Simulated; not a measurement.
Predict the output of the script below (unnamed code through its Python package).

`partial_hbr.py`:
```python
'''Where the band-edge states of HBr lie.'''

import itertools

import dft as az
import numpy as np

hbr = (
    az.Lattice.of([3.06, -2.72, 0.0], [3.06, 2.72, 0.0], [0.0, 0.0, 5.614])
    .atom('H', [0.925, 0.075, 0.179])
    .atom('H', [0.075, 0.925, 0.679])
    .atom('Br', [0.75, 0.25, 0.0])
    .atom('Br', [0.25, 0.75, 0.5])
)

model = (
    hbr.calculation()
    .eigensolver('davidson')
    .scf(tolerance=1e-06, max_iterations=60, extra_bands=2)
    .kpoints(length=16)
    .functional(az.Functional.PBESOL, dispersion='d3bjatm')
    .occupations('fixed')
    .band_densities([('v3', 'v1'), ('c1', 'c1')])
)
done = model.run()
report = done.report
# share of each window within a sphere about each atom, summed on the grid
cell = np.asarray(done.lattice.cell_ang)
for names, window in zip([('v3', 'v1'), ('c1', 'c1')], done.band_densities().windows):
    density = window.outcome.density
    rho = density.channels[0].density_e_per_ang3
    axes = density.fft_grid_basis @ cell
    points = np.stack(np.meshgrid(*(np.arange(n) / n for n in rho.shape), indexing='ij'), axis=-1)
    print('bands', names, 'electrons', np.round(window.outcome.n_electrons, 3), 'peak', round(float(rho.max()), 3), 'e/A^3')
    for index, site in enumerate(done.lattice.sites):
        offset = points - np.asarray(site.position_ang) @ np.linalg.inv(axes)
        offset -= np.round(offset)
        distance = np.min([np.linalg.norm((offset + image) @ axes, axis=-1) for image in itertools.product((-1, 0, 1), repeat=3)], axis=0)
        print(f'   {index} {site.symbol:2s} {100 * rho[distance < 0.8].sum() / rho.sum():5.1f} % within 0.8 A')
```

```console
$ python partial_hbr.py
DeckWarning: basis.ecutwfc = 420 eV, auto-derived from the records' recommended cutoffs: set by H (normal level)
bands ('v3', 'v1') electrons [6.] peak 0.645 e/A^3
   0 H    1.5 % within 0.8 A
   1 H    1.5 % within 0.8 A
   2 Br  13.6 % within 0.8 A
   3 Br  13.6 % within 0.8 A
bands ('c1', 'c1') electrons [2.] peak 0.449 e/A^3
   0 H    9.3 % within 0.8 A
   1 H    9.3 % within 0.8 A
   2 Br   6.8 % within 0.8 A
   3 Br   6.8 % within 0.8 A
```
(Warnings from the package without file and line.)

Caveats:
- These settings explore the input space; cutoff and mesh may be short of convergence.
- The structure is a deposited one; some such entries were measured under pressure or heat, so a shift against it needn't be the functional's error alone.
- The windows are summed over all k-points with every state counted as full, the empty ones too; where a window cuts a degenerate level its bands share the weight. Values near the nuclei depend on the potentials. Spheres that overlap count density twice, so shares are no populations.
- Finished in 2.7 s on 1 thread of AMD EPYC 7B13 (Zen 3), with other jobs on the host, peak memory 0.37 GiB.

(Lines on the test bed's own set-up are left out of the output.)
